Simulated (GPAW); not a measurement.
A calculation with GPAW 26.7.0 of LiHPd (native input, structure from a P1 CIF):

Contents of run.py:

```python
from ase.io import read
from gpaw import PW
from gpaw.dft import DFT

atoms = read('LiHPd.cif')

dft = DFT(atoms,
          mode=PW(800),
          xc='PBE',
          kpts={'size': (10, 10, 7), 'gamma': True},
          occupations={'name': 'fermi-dirac', 'width': 0.05},
          nbands=20,
          convergence={'density': 1e-05, 'energy': 1e-05},
          maxiter=150,
          txt='gpaw.txt')
print(f'Energy: {dft.calculate_energy():.6f} eV')
print('Forces (eV/A):')
print(dft.calculate_forces().round(4))
print('Stress (eV/A^3):', dft.calculate_stress().round(6))
dft.write_gpw_file('gs.gpw')
```

Contents of LiHPd.cif:

```cif
data_LiHPd
_cell_length_a 2.77946670
_cell_length_b 2.77946670
_cell_length_c 3.90431543
_cell_angle_alpha 90.00000000
_cell_angle_beta 90.00000000
_cell_angle_gamma 90.00000000
_space_group_name_H-M_alt 'P1'
_space_group_name_Hall 'P 1'
_space_group_IT_number 1
loop_
_space_group_symop_operation_xyz
'x,y,z'
loop_
_atom_site_label
_atom_site_type_symbol
_atom_site_symmetry_multiplicity
_atom_site_Wyckoff_symbol
_atom_site_fract_x
_atom_site_fract_y
_atom_site_fract_z
_atom_site_occupancy
Pd1 Pd 1 a 0.0000000000 0.0000000000 0.0000000000 1
Li1 Li 1 a 0.5000000000 0.5000000000 0.5000000000 1
H1 H 1 a 0.5000000000 0.5000000000 0.0000000000 1
```

Potentials or basis: GPAW PAW data sets (gpaw-data 1.2.1), pw.

The run is started by

```console
$ OMP_NUM_THREADS=1 python run.py
```

The cell comes from a database or a generator and needn't be the stable form of this composition.

Q: Write the same calculation in another form: ASE script, structure typed inline.

A: As run:

Contents of run.py:

```python
from ase import Atoms
from ase.dft.bandgap import bandgap
from ase.io import write
from ase.units import Bohr, GPa
from gpaw import GPAW, PW
from gpaw.elf import elf_from_dft_calculation

atoms = Atoms(['Pd', 'Li', 'H'],
              cell=[[2.7794667, 0.0, 0.0],
                    [0.0, 2.7794667, 0.0],
                    [0.0, 0.0, 3.90431543]],
              scaled_positions=[[0.0, 0.0, 0.0],
                                [0.5, 0.5, 0.5],
                                [0.5, 0.5, 0.0]],
              pbc=True)

calc = GPAW(mode=PW(800),
            xc='PBE',
            kpts={'size': (10, 10, 7), 'gamma': True},
            occupations={'name': 'fermi-dirac', 'width': 0.05},
            nbands=20,
            convergence={'density': 1e-05, 'energy': 1e-05},
            maxiter=150,
            txt='gpaw.txt')
atoms.calc = calc
energy = atoms.get_potential_energy()
forces = atoms.get_forces()
stress = atoms.get_stress()
calc.write('gs.gpw')
write('result.traj', atoms)
print(f'Energy: {energy:.6f} eV')
print('Forces (eV/A):')
print(forces.round(4))
print('Stress (GPa):', (stress / GPa).round(3))
print('Fermi level:', round(calc.get_fermi_level(), 4), 'eV')
print(f'Gap: {bandgap(calc)[0]:.4f} eV, direct: {bandgap(calc, direct=True)[0]:.4f} eV')

# fields on the real-space grid
write('density.cube', atoms, data=calc.get_pseudo_density() * Bohr**3)
write('potential.cube', atoms, data=calc.get_electrostatic_potential())
write('elf.cube', atoms, data=elf_from_dft_calculation(calc).data)
```

Potentials or basis: GPAW PAW data sets (gpaw-data 1.2.1), pw.

Command:

```sh
$ OMP_NUM_THREADS=1 python run.py
```

Both were run:

|  | native input, structure from a P1 CIF | ASE script, structure typed inline |
| --- | --- | --- |
| Pressure | 2.9 GPa | 2.9 GPa |
| Band gap on the k mesh | none (metal or under the smearing width) | none (metal or under the smearing width) |

Keys that steer only the numerical path or the files written may differ.

Of two timed runs behind this (PBE single point; inputs of 3 atoms), the shorter needed 57 s of wall time and the longer 65 s, on one thread of Intel Xeon Platinum 8259CL (Skylake/Cascade Lake). The hosts were shared with other jobs, which can slow a run.
